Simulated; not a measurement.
**Ti2Mo3: single point with PBE**

Slab: Ti2Mo3, a slab with vacuum.

```
Mo Ti
1.0
     2.84799    0.00000    0.00000
    -1.06465    2.64151    0.00000
     0.00000    0.00000   23.50144
Mo Ti
3 2
Direct
  0.00000 0.00000 0.31913
  0.00000 0.00000 0.50000
  0.00000 0.00000 0.68087
  0.50000 0.50000 0.40956
  0.50000 0.50000 0.59044
```

The cell isn't the ideal one: the (0 0 1) slab of TiMo, cut from the database cell, not relaxed.

| Property | Result |
| --- | --- |
| Program | unnamed code |
| Task | single point |
| Functional | PBE |
| Potentials or basis | all-electron LAPW, scalar-relativistic |
| Cutoff | 255 eV (chosen from the basis error) |
| Basis error allowed | 0.001 eV/atom |
| k mesh | 10 × 10 × 1 |
| Occupations | fermi-dirac, width 0.05 eV |
| Spin | no spin polarisation |

```yaml
Largest_force: 0.236 eV/Å
Band_gap_on_the_k_mesh: none (metal or under the smearing width)
Loewdin_charges: Mo -0.10, -0.23; Ti +0.39 e
Work_function: 4.76 eV
```

Forces on the atoms (eV/Å):
```
Mo   0.000  0.000  0.174
Ti   0.000  0.000 -0.236
Mo   0.000  0.000  0.000
Ti   0.000  0.000  0.236
Mo   0.000  0.000 -0.174
```

Stress tensor (GPa, compression positive):
```
-6.41  1.10  0.00
 1.10 -5.52  0.00
 0.00  0.00 -0.43
```

Levels at points of the mesh, in eV from the Fermi level:
| k point | band 53 | band 54 | band 55 | band 56 | band 57 | band 58 | band 59 | band 60 | band 61 | band 62 |
| --- | --- | --- | --- | --- | --- | --- | --- | --- | --- | --- |
| (0.00, 0.00, 0.00) | -0.64 | -0.39 | -0.12 | 0.12 | 0.60 | 0.66 | 0.71 | 1.01 | 1.04 | 1.24 |
| (0.00, -0.50, 0.00) | -0.99 | -0.88 | -0.87 | 0.34 | 0.61 | 1.42 | 1.71 | 2.05 | 2.17 | 2.52 |
| (-0.50, -0.50, 0.00) | -1.48 | -0.59 | -0.26 | 0.26 | 1.15 | 1.57 | 1.81 | 2.08 | 2.65 | 2.68 |

It took 34 s on 8 threads of Intel(R) Xeon(R) Processor @ 2.50GHz (Skylake/Cascade Lake) (shared host), peak memory 1.1 GiB.

Caveat: the atomic charges don't sum to the cell's charge.
